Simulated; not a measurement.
A (100) slab of GeS (Pnma (No. 62)), 12 planes, outer planes Ge (top) and Ge (bottom), with 12 atoms (Ge6S6) in a surface cell of A = 16.323 Å², as cut from the bulk:

```
CELL_PARAMETERS angstrom
3.58971 0.00000 0.00000
0.00000 4.54717 0.00000
0.00000 0.00000 28.47124
ATOMIC_POSITIONS crystal
Ge 0.75000 0.86427 0.26342
S 0.25000 0.51320 0.27380
S 0.75000 0.01320 0.34575
Ge 0.25000 0.36427 0.35613
Ge 0.75000 0.63573 0.45365
S 0.25000 0.98680 0.46402
S 0.75000 0.48680 0.53598
Ge 0.25000 0.13573 0.54635
Ge 0.75000 0.86427 0.64387
S 0.25000 0.51320 0.65425
S 0.75000 0.01320 0.72620
Ge 0.25000 0.36427 0.73658
```

Computed with an electronic-structure code, DFT r2SCAN, scalar-relativistic, plane waves, PAW. Plane waves to 500 eV, a k mesh through Γ of 8×6×1 on the computed 12-atom cell and Gaussian smearing (0.05 eV); no spin polarisation. The cell repeats along c with a dipole correction in the vacuum.

Against the same 12 atoms in the bulk, the slab as cut lies 0.219 eV higher and the relaxed slab 0.215 eV higher.

(1) Work out the surface energy before and after relaxation.

(2) What is the ideal work of this cut, per area?

The bulk is built of layers, whose weak binding this functional, without a dispersion correction, describes poorly; a cut between them costs what that binding gives, so this γ is rough.

Results:

(1) The slab has two faces, so γ = (E_slab − N·E_bulk)/(2A), the mean of both. As cut: 0.219/(2 × 16.323) = 0.0067 eV/Å², and 1 eV/Å² = 16.02 J/m², so γ = 0.11 J/m². Relaxed: 0.215/(2 × 16.323) = 0.0066 eV/Å² = 0.11 J/m². Relaxation recovers 1.8 % of the cost of cutting.

(2) Griffith's ideal work is 2γ: 0.21 J/m², whether the new faces relax or not. One thickness was run, 12 planes, so γ can still shift with it.

Wall times, where recorded: r2SCAN single point (2 runs, 8 to 12 atoms), 41 s to 2.2 min each; r2SCAN cell relaxation (8 atoms), 2.1 min; r2SCAN relaxation (12 atoms), 6.3 min. They ran on 2 threads of Intel Xeon 6975P-C (Granite Rapids) or Intel Xeon Platinum 8259CL (Skylake/Cascade Lake). Launch command: `dft run input.yaml --threads 2 --pin off --max-ram 5120MiB --backend cpu --events-out ev --progress --plain --runs-dir out`. Each time covers all that its run computed. The hosts were shared, and the program was a development build.
